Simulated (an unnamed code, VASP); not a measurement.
# CuAu: VASP and the unnamed code over several settings

```xyz
2
Lattice="2.8477 0.0000 0.0000 0.0000 2.8477 0.0000 0.0000 0.0000 3.7335" Properties=species:S:1:pos:R:3 pbc="T T T"
Au    0.0000    0.0000    0.0000
Cu    1.4239    1.4239    1.8667
```

Single points on this cell with VASP 6.6.1 and the unnamed code. Each row is one pair of runs. Alike in all rows: spin: off; k mesh: 9 × 9 × 7; smearing: fermi-dirac, width 0.05 eV.

```csv
level,"VASP's potentials, cutoff","unnamed code's potentials, cutoff","gap on the k mesh at the Fermi level (eV), VASP","gap on the k mesh at the Fermi level (eV), the unnamed code","pressure (GPa), VASP","pressure (GPa), the unnamed code","largest component of the traceless stress (GPa), VASP","largest component of the traceless stress (GPa), the unnamed code"
LDA,"VASP PAW LDA potentials, release 64 (Au, Cu), 520 eV","unnamed-code PAW, 420 eV",none,none,-13.5,-14.1,0.16,0.12
PBE,"VASP PAW PBE potentials, release 64 (Au, Cu), 520 eV","unnamed-code PAW, 420 eV",none,none,-1.4,-1.4,0.01,0.09
r2SCAN,"VASP PAW PBE potentials, release 64 (Au, Cu), 520 eV","unnamed-code PAW, 500 eV",none,none,-5.9,-5.9,0.03,0.07
```

Pressure (GPa): the two programs differ by at most 0.62; largest component of the traceless stress (GPa): the two programs differ by at most 0.082.

A gap of «none» marks a metal or a gap that the smearing closes.

Caveats: the PAW data sets were made with another functional, which shifts forces and pressure a little (VASP); the PAW data sets come from PBE, with cores solved anew for the run's functional, which leaves a small shift of forces and pressure (unnamed code).

Wall times: PBE single point in the unnamed code, 0.98 s on 2 threads; LDA single point in the unnamed code, 1.8 s on 2 threads; r2SCAN single point in the unnamed code, 3 s on 2 threads. They ran on various AMD EPYC, Arm Neoverse and Intel Xeon processors. The hosts were shared, so the times are rough. The unnamed code was a development build.
